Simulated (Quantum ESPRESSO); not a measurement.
## CuCl in Quantum ESPRESSO: convergence with k mesh

Input of the first run (k mesh 1 × 1 × 1); the others differ in this setting and in those tied to it:

The input pw.in:

```
&CONTROL
  calculation = 'scf'
  prefix = 'pwscf'
  outdir = './tmp'
  pseudo_dir = './pseudo'
  tprnfor = .true.
  tstress = .true.
  disk_io = 'nowf'
/
&SYSTEM
  ibrav = 0
  nat = 4
  ntyp = 2
  ecutwfc = 88
  nbnd = 36
  occupations = 'smearing'
  smearing = 'gaussian'
  degauss = 0.00367493
/
&ELECTRONS
  conv_thr = 8d-10
  electron_maxstep = 120
  mixing_beta = 0.5
/
ATOMIC_SPECIES
Cu    63.5460 Cu_ONCV_PBE-1.2.upf
Cl    35.4500 Cl_ONCV_PBE-1.2.upf
CELL_PARAMETERS angstrom
   3.9100000000    0.0000000000    0.0000000000
  -1.9550000000    3.3861593288    0.0000000000
   0.0000000000    0.0000000000    6.4200000000
ATOMIC_POSITIONS crystal
Cu     0.6666666667    0.3333333333    0.5000000000
Cu     0.3333333333    0.6666666667    0.0000000000
Cl     0.6666666667    0.3333333333    0.8850000000
Cl     0.3333333333    0.6666666667    0.3850000000
K_POINTS automatic
1 1 1 0 0 0
```

Potentials or basis: SG15 PBE 1.2.

The run is started by

```sh
$ OMP_NUM_THREADS=1 pw.x -in pw.in > pw.out
```

Hardware: 1 thread of Arm Neoverse V2 (shared host).

Problem. The values tried are 1 × 1 × 1, 2 × 2 × 1, 3 × 3 × 1, 4 × 4 × 2, 5 × 5 × 2, 6 × 6 × 3, 7 × 7 × 3, 8 × 8 × 4, 10 × 10 × 4, loosest first. From which on does the gap on the mesh stay within 0.01 eV of the tightest run that finished?

Solution. From 4 × 4 × 2 on.

| k mesh | energy less the tightest run, at zero smearing (meV/atom) | pressure (GPa) | largest force (eV/Å) | gap on the mesh (eV) | SCF cycles | CPU time (s) | peak memory (GiB) |
| --- | --- | --- | --- | --- | --- | --- | --- |
| 1 × 1 × 1 | 1968.90 | 20.47 | 1.858 | 0.372 | 12 | 6.5 | 0.09 |
| 2 × 2 × 1 | 73.38 | -1.12 | 0.051 | 0.589 | 10 | 11 | 0.1 |
| 3 × 3 × 1 | -22.84 | -2.13 | 0.128 | 0.552 | 10 | 16 | 0.11 |
| 4 × 4 × 2 | 2.98 | -1.75 | 0.062 | 0.534 | 10 | 41 | 0.14 |
| 5 × 5 × 2 | 0.53 | -1.80 | 0.057 | 0.536 | 10 | 52 | 0.14 |
| 6 × 6 × 3 | 0.26 | -1.79 | 0.059 | 0.536 | 10 | 72 | 0.16 |
| 7 × 7 × 3 | 0.11 | -1.79 | 0.058 | 0.536 | 10 | 81 | 0.17 |
| 8 × 8 × 4 | 0.02 | -1.79 | 0.059 | 0.536 | 10 | 150 | 0.23 |
| 10 × 10 × 4 | 0.00 | -1.79 | 0.059 | 0.536 | 10 | 210 | 0.28 |

Against the tightest run, the energy stays within 1 meV/atom from 5 × 5 × 2 on; the pressure stays within 0.1 GPa from 4 × 4 × 2 on; the largest force stays within 0.005 eV/Å from 4 × 4 × 2 on. Meshes of other sizes hit other points, so gaps and Fermi surfaces needn't settle smoothly. The tightest run that finished is the yardstick and may itself not be fully converged.

Caveat, for the tightest run too: this potential file gives levels or pressures that part from those of other sets.

The version of Quantum ESPRESSO was 7.5.
